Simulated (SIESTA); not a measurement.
Runs of SIESTA 5.4.2 on Te2Pd (Merenskyite). It takes space group P-3m1 (No. 164, trigonal). Conventional cell: a = 4.037 Å, b = 4.037 Å, c = 5.126 Å, α = 90.00°, β = 90.00°, γ = 120.00°. Around Te (site symmetry 3m) lie 3 Pd at 2.66 Å. Around Pd (site symmetry -3m) lie 6 Te at 2.66 Å. 

```csv
task,level,potentials or basis,gap on the mesh (eV),pressure (GPa),largest force (eV/Å)
band structure,PBEsol,"PseudoDojo 0.4 standard (PBEsol files), DZP (energy shift 0.003 Ry; two zetas on semicore shells)",none,5.2,1.17
band structure,LDA,"PseudoDojo 0.4 standard (LDA files), DZP (energy shift 0.003 Ry; two zetas on semicore shells)",none,3.0,1.00
band structure,AM05,"PseudoDojo 0.4 standard (PBEsol files), DZP (energy shift 0.003 Ry; two zetas on semicore shells)",none,(c),(a)
band structure,BLYP,"PseudoDojo 0.4 standard (PBE files), DZP (energy shift 0.003 Ry; two zetas on semicore shells)",none,16.0,(b)
```

Alike in all rows: no spin polarisation; cell as given; k mesh 8 × 8 × 5; smearing fermi-dirac 0.05 eV; grid cutoff 800 Ry; energy shift 0.003 Ry.

Q: Estimate the missing entries.

A: (a) 1.03; (b) 1.69; (c) 4.6.

Caveats: spin-orbit coupling is left out, which moves the levels of the heavy elements; the cell's inner coordinates are idealised or old, which leaves forces on the atoms; the basis of atomic orbitals isn't converged, which shifts pressures, moduli and gaps; the potentials were made for another functional, which shifts forces and pressure (some runs).

A k mesh can miss the band edges, and the runs leave out spin-orbit coupling on Pd, Te.

A gap of «none» marks a metal or a gap under the smearing width.

Wall-clock times with 3 atoms in the input: PBEsol band structure, 3 min; LDA band structure, 3.1 min; BLYP band structure, 3.2 min; AM05 band structure, 5.1 min. They ran on one thread of Intel Xeon at 2.5 GHz (Skylake/Cascade Lake). Launch command of the longest: `siesta < Te2Pd.fdf > Te2Pd.out 2>&1`. The times give a sense of scale, and aren't a controlled comparison. The hosts were shared with other jobs.
